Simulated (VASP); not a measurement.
# TlBr (Pm-3m) in VASP: further runs, part 2 of 2

VASP 6.6.1. Earlier steps stand in the parts before.

### Step 5. Single point, PBE

Contents of INCAR:

```
ALGO = Normal
EDIFF = 1E-6
ENCUT = 500
GGA = PE
ISIF = 2
ISMEAR = 0
LASPH = T
LCHARG = F
LREAL = F
LWAVE = F
NBANDS = 18
NELM = 60
PREC = Accurate
SIGMA = 0.02
```

Contents of KPOINTS:

```
k-points
0
Gamma
  3 3 3
```

Contents of POSCAR:

```
TlBr
1.0
    3.9800000000      0.0000000000      0.0000000000
    0.0000000000      3.9800000000      0.0000000000
    0.0000000000      0.0000000000      3.9800000000
Tl Br
1 1
Direct
    0.0000000000      0.0000000000      0.0000000000
    0.5000000000      0.5000000000      0.5000000000
```

Potentials or basis: VASP PAW PBE potentials, release 64 (Tl_d_GW, Br_GW).

Run with:

```
cat potpaw_PBE.64/Tl_d_GW/POTCAR potpaw_PBE.64/Br_GW/POTCAR > POTCAR
mpirun -np 1 vasp_std > vasp.out
```

OUTCAR:

```text
EDIFF = 1E-6
   ENCUT = 500
   GGA = PE
   ISIF = 2
   ISMEAR = 0
   LASPH = T
   LREAL = F
   NELM = 60
   PREC = Accurate

 ion  position               nearest neighbor table
   1  0.000  0.000  0.000-
   2  0.500  0.500  0.500-

  LATTYP: Found a simple cubic cell.
 ALAT       =     3.9800000000

  Lattice vectors:

 A1 = (   3.9800000000,   0.0000000000,   0.0000000000)
 A2 = (   0.0000000000,   3.9800000000,   0.0000000000)
 A3 = (   0.0000000000,   0.0000000000,   3.9800000000)

Analysis of symmetry for initial positions (statically):
=====================================================================
 Subroutine PRICEL returns:
 Original cell was already a primitive cell.

 Routine SETGRP: Setting up the symmetry group for a
 simple cubic supercell.

 Subroutine GETGRP returns: Found 48 space group operations
 (whereof 48 operations were pure point group operations)
 out of a pool of 48 trial point group operations.

The static configuration has the point symmetry O_h .

Analysis of symmetry for dynamics (positions and initial velocities):
=====================================================================
 Subroutine PRICEL returns:
 Original cell was already a primitive cell.

 Routine SETGRP: Setting up the symmetry group for a
 simple cubic supercell.

 Subroutine GETGRP returns: Found 48 space group operations
 (whereof 48 operations were pure point group operations)
 out of a pool of 48 trial point group operations.

The dynamic configuration has the point symmetry O_h .

 Subroutine INISYM returns: Found 48 space group operations
 (whereof 48 operations are pure point group operations),
 and found     1 'primitive' translations

----------------------------------------------------------------------------------------

                                     Primitive cell

  volume of cell :      63.0448

  direct lattice vectors                    reciprocal lattice vectors
     3.980000000  0.000000000  0.000000000     0.251256281  0.000000000  0.000000000
     0.000000000  3.980000000  0.000000000     0.000000000  0.251256281  0.000000000
     0.000000000  0.000000000  3.980000000     0.000000000  0.000000000  0.251256281

  length of vectors
     3.980000000  3.980000000  3.980000000     0.251256281  0.251256281  0.251256281

  position of ions in fractional coordinates (direct lattice)
     0.000000000  0.000000000  0.000000000
     0.500000000  0.500000000  0.500000000

  ion indices of the primitive-cell ions
   primitive index   ion index
                 1           1
                 2           2

----------------------------------------------------------------------------------------

 KPOINTS: k-points

Automatic generation of k-mesh.
 Grid dimensions read from file:
 generate k-points for:    3    3    3

 Generating k-lattice:

  Cartesian coordinates                     Fractional coordinates (reciprocal lattice)
     0.083752094  0.000000000  0.000000000     0.333333333  0.000000000  0.000000000
     0.000000000  0.083752094  0.000000000     0.000000000  0.333333333  0.000000000
     0.000000000  0.000000000  0.083752094     0.000000000  0.000000000  0.333333333

  Length of vectors
     0.083752094  0.083752094  0.083752094

  Shift w.r.t. Gamma in fractional coordinates (k-lattice)
     0.000000000  0.000000000  0.000000000

 Subroutine IBZKPT returns following result:
 ===========================================

 Found      4 irreducible k-points:

 Following reciprocal coordinates:
            Coordinates               Weight
  0.000000  0.000000  0.000000      1.000000
  0.333333  0.000000  0.000000      6.000000
  0.333333  0.333333  0.000000     12.000000
  0.333333  0.333333  0.333333      8.000000
   k-points           NKPTS =      4   k-points in BZ     NKDIM =      4   number of bands    NBANDS=     18
   number of dos      NEDOS =    301   number of ions     NIONS =      2
   total plane-waves  NPLWV =  27000
   dimension x,y,z NGX =    30 NGY =   30 NGZ =   30
   dimension x,y,z NGXF=    60 NGYF=   60 NGZF=   60
   ions per type =               1   1
   NGX,Y,Z   is equivalent  to a cutoff of  12.53, 12.53, 12.53 a.u.
   NGXF,Y,Z  is equivalent  to a cutoff of  25.06, 25.06, 25.06 a.u.
 SYSTEM =  unknown system
   PREC   = accura    normal or accurate (medium, high low for compatibility)
   ISTART =      0    job   : 0-new  1-cont  2-samecut
   ICHARG =      2    charge: 1-file 2-atom 10-const
   ISPIN  =      1    spin polarized calculation?
   LNONCOLLINEAR =      F non collinear calculations
   LSORBIT =      F    spin-orbit coupling
   LASPH  =      T    aspherical Exc in radial PAW
   ENCUT  =  500.0 eV  36.75 Ry    6.06 a.u.   7.26  7.26  7.26*2*pi/ulx,y,z
   NELM   =     60;   NELMIN=  2; NELMDL= -5     # of ELM steps
   EDIFF  = 0.1E-05   stopping-criterion for ELM
   LREAL  =      F    real-space projection
   EDIFFG = 0.1E-04   stopping-criterion for IOM
   NSW    =      0    number of steps for IOM
   IBRION =     -1    ionic relax: 0-MD 1-quasi-New 2-CG
   NFREE  =      0    steps in history (QN), initial steepest desc. (CG)
   ISIF   =      2    stress and relaxation
   ISYM   =      2    0-nonsym 1-usesym 2-fastsym
   POTIM  = 0.5000    time-step for ionic-motion
   TEBEG  =    0.0;   TEEND  =   0.0 temperature during run
   PSTRESS=    0.0 pullay stress
   NELECT =      22.0000    total number of electrons
   NUPDOWN=      -1.0000    fix difference up-down
   EMIN   =  10.00;   EMAX   =-10.00  energy-range for DOS
   EFERMI =   0.00;   METHOD = LEGACY
   ISMEAR =     0;   SIGMA  =   0.02  broadening in eV -4-tet -1-fermi 0-gaus
   EFERMI_NEDOS =   21; number of points for ismear=-14 and -15
   IALGO  =     38    algorithm
   IMIX   =      4    mixing-type and parameters
     AMIX     =   0.40;   BMIX     =  1.00
     AMIX_MAG =   1.60;   BMIX_MAG =  1.00
  volume/ion in A,a.u.               =      31.52       212.72
  Fermi-wavevector in a.u.,A,eV,Ry     =   1.152566  2.178035 18.074108  1.328409
  Thomas-Fermi vector in A             =   2.289217
   LORBIT       =      0    0 simple, 1 ext, 2 COOP (PROOUT), +10 PAW based schemes
   GGA     = PE    functional components
   LHFCALC =     F    Hartree Fock is set to
   AEXX    =    0.0000 exact exchange contribution
   IVDW    =     0    specifies the selected vdW correction
   LEPSILON=     F    determine dielectric tensor
   LRPA    =     F    only Hartree local field effects (RPA)
 non-spin polarized calculation
 Gauss-broadening in eV      SIGMA  =   0.02
  energy-cutoff  :      500.00
  volume of cell :       63.04
 maximum number of plane-waves:      1614
 NGX is ok and might be reduce to    30
   NGX = 15   NGY = 15   NGZ = 15

 number of electron      22.0000006 magnetization

 Free energy of the ion-electron system (eV)
  ---------------------------------------------------
  ext. energy  EPLUGINS =         0.00000000
  ---------------------------------------------------
  free energy    TOTEN  =        -5.52463040 eV

  energy without entropy =       -5.52463040  energy(sigma->0) =       -5.52463040

 E-fermi :   0.4787     XC(G=0):  -9.0331

 val. band max:        0.2787038108   @ k =   0.3333   0.0000   0.0000
 cond. band min:       3.9135212179   @ k =   0.3333   0.0000   0.0000
 fundamental gap:      3.6348174071
 Fermi energy:         0.4787462792

 k-point     1 :       0.0000    0.0000    0.0000
  band No.  band energies     occupation
      1    -124.5258      2.00000
      2     -12.8627      2.00000
      3      -9.2434      2.00000
      4      -9.2434      2.00000
      5      -9.0669      2.00000
      6      -9.0669      2.00000
[... 10 lines left out ...]
     17      12.0142      0.00000
     18      14.3021      0.00000

 k-point     2 :       0.3333    0.0000    0.0000
  band No.  band energies     occupation
      1    -124.5260      2.00000
      2     -12.6882      2.00000
      3      -9.2357      2.00000
      4      -9.1470      2.00000
      5      -9.1122      2.00000
      6      -9.1122      2.00000
[... 10 lines left out ...]
     17      12.1042      0.00000
     18      14.4225      0.00000

 k-point     3 :       0.3333    0.3333    0.0000
  band No.  band energies     occupation
      1    -124.5261      2.00000
      2     -12.5790      2.00000
      3      -9.1879      2.00000
      4      -9.1039      2.00000
      5      -9.0993      2.00000
      6      -9.0952      2.00000
[... 10 lines left out ...]
     17      11.7554      0.00000
     18      13.2677      0.00000

 k-point     4 :       0.3333    0.3333    0.3333
  band No.  band energies     occupation
      1    -124.5259      2.00000
      2     -12.4595      2.00000
      3      -9.1622      2.00000
      4      -9.1622      2.00000
      5      -9.1005      2.00000
      6      -9.0723      2.00000
[... 10 lines left out ...]
     17      11.9358      0.00000
     18      15.8499      0.00000

------------------------ aborting loop because EDIFF is reached ----------------------------------------

  FORCE on cell =-STRESS in cart. coord.  units (eV):
  Direction    XX          YY          ZZ          XY          YZ          ZX
  --------------------------------------------------------------------------------------
  -------------------------------------------------------------------------------------
  Total        0.3918585      0.3918585      0.3918585      0.0000000      0.0000000      0.0000000
  in kB        9.9584245      9.9584245      9.9584245      0.0000000      0.0000000      0.0000000
  external PRESSURE =       9.9584245 kB  Pullay stress =       0.0000000 kB

 VOLUME and BASIS-vectors are now :
 -----------------------------------------------------------------------------
  energy-cutoff  :      500.00
  volume of cell :       63.04
      direct lattice vectors                 reciprocal lattice vectors
     3.980000000  0.000000000  0.000000000     0.251256281  0.000000000  0.000000000
     0.000000000  3.980000000  0.000000000     0.000000000  0.251256281  0.000000000
     0.000000000  0.000000000  3.980000000     0.000000000  0.000000000  0.251256281

 POSITION                                       TOTAL-FORCE (eV/Angst)
 -----------------------------------------------------------------------------------
      0.00000      0.00000      0.00000         0.000000      0.000000      0.000000
      1.99000      1.99000      1.99000         0.000000      0.000000      0.000000
 -----------------------------------------------------------------------------------
    total drift:                                0.000000     -0.000000     -0.000000

  FREE ENERGIE OF THE ION-ELECTRON SYSTEM (eV)
  ---------------------------------------------------
  free  energy   TOTEN  =        -5.5246303980 eV

  energy  without entropy=       -5.5246303980  energy(sigma->0) =       -5.52463040
```

OSZICAR:

```text
N       E                     dE             d eps       ncg     rms          rms(c)
DAV:   1     0.172489871665E+03    0.17249E+03   -0.10331E+04   178   0.149E+03
DAV:   2     0.594285298563E+01   -0.16655E+03   -0.16092E+03   174   0.359E+02
DAV:   3    -0.561822336644E+01   -0.11561E+02   -0.11492E+02   244   0.982E+01
DAV:   4    -0.578941095536E+01   -0.17119E+00   -0.17105E+00   184   0.981E+00
DAV:   5    -0.579443512975E+01   -0.50242E-02   -0.50240E-02   238   0.184E+00    0.168E+00
DAV:   6    -0.554952401720E+01    0.24491E+00   -0.57955E-01   208   0.544E+00    0.684E-01
DAV:   7    -0.552406009001E+01    0.25464E-01   -0.15138E-01   224   0.194E+00    0.365E-01
DAV:   8    -0.552472187902E+01   -0.66179E-03   -0.14526E-02   168   0.156E+00    0.734E-02
DAV:   9    -0.552461301888E+01    0.10886E-03   -0.27571E-03   208   0.508E-01    0.363E-02
DAV:  10    -0.552463207687E+01   -0.19058E-04   -0.52321E-04   200   0.129E-01    0.110E-02
DAV:  11    -0.552462982877E+01    0.22481E-05   -0.69053E-05   192   0.523E-02    0.361E-03
DAV:  12    -0.552463039799E+01   -0.56922E-06   -0.56170E-06   176   0.151E-02
   1 F= -.55246304E+01 E0= -.55246304E+01  d E =-.894023E-46
```

stdout:

```text
POSCAR found type information on POSCAR TlBr
 POSCAR found :  2 types and       2 ions
 scaLAPACK will be used
 LDA part: xc-table for (Slater+PW92), standard interpolation
 POSCAR, INCAR and KPOINTS ok, starting setup
 FFT: planning ... GRIDC
 FFT: planning ... GRID_SOFT
 FFT: planning ... GRID
 WAVECAR not read
 entering main loop
```

It used 7 s of CPU time on 1 thread of Intel(R) Xeon(R) Platinum 8559C (Emerald Rapids), on a shared host, which was overloaded at the time.

What came out:

```
Free energy            : -5.5246 eV
Pressure               : 1.0 GPa
Band gap on the k mesh : 3.63 eV, direct
```

Levels at points of the mesh, in eV from the valence-band top:
| k point | band 8 | band 9 | band 10 | band 11 | band 12 | band 13 | band 14 | band 15 |
| --- | --- | --- | --- | --- | --- | --- | --- | --- |
| (0.00, 0.00, 0.00) | -4.06 | -0.71 | -0.71 | -0.71 | 7.61 | 7.61 | 7.82 | 7.82 |

Caveat: the k mesh is coarse (spacing up to 0.53 Å⁻¹), so the values aren't converged; spin-orbit coupling is left out, which as a rule narrows the gap of such compounds by several tenths of an eV; an odd mesh through Γ misses points on the zone boundary, where band edges often lie.

### Step 6. For comparison

An earlier run on the cell as given: functional PBE; potentials or basis VASP PAW PBE potentials, release 64 (Tl_d, Br); cutoff 520 eV; k mesh 7 × 7 × 7; occupations fermi-dirac, width 0.05 eV; no spin polarisation.

- Pressure: 1.2 GPa
- Band gap on the k mesh: 2.30 eV, direct

### Step 7. Overview

```csv
potentials or basis,k mesh,cutoff (eV),smearing,mesh quality,gap on the mesh (eV),pressure (GPa)
"VASP PAW PBE potentials, release 64 (Tl_d_GW, Br_GW)",3 × 3 × 3,450,gaussian 0.02 eV,coarse,3.63,1.0
"VASP PAW PBE potentials, release 64 (Tl_d_GW, Br_GW)",4 × 4 × 4,500,gaussian 0.02 eV,not flagged,1.85,1.2
"VASP PAW PBE potentials, release 64 (Tl_d_GW, Br_GW)",3 × 3 × 3,350,gaussian 0.02 eV,coarse,3.63,0.6
"VASP PAW PBE potentials, release 64 (Tl_d_GW, Br_GW)",3 × 3 × 3,500,gaussian 0.02 eV,coarse,3.63,1.0
"VASP PAW PBE potentials, release 64 (Tl_d, Br)",7 × 7 × 7,520,fermi-dirac 0.05 eV,not flagged,2.30,1.2
```

Alike in all rows: task single point; level PBE; no spin polarisation; cell as given.

Caveats: some runs use coarse meshes; spin-orbit coupling is left out, which as a rule narrows the gap of such compounds by several tenths of an eV; an odd mesh through Γ misses points on the zone boundary, where band edges often lie (some runs).

Absolute energies hang on the potentials; compare differences alone.
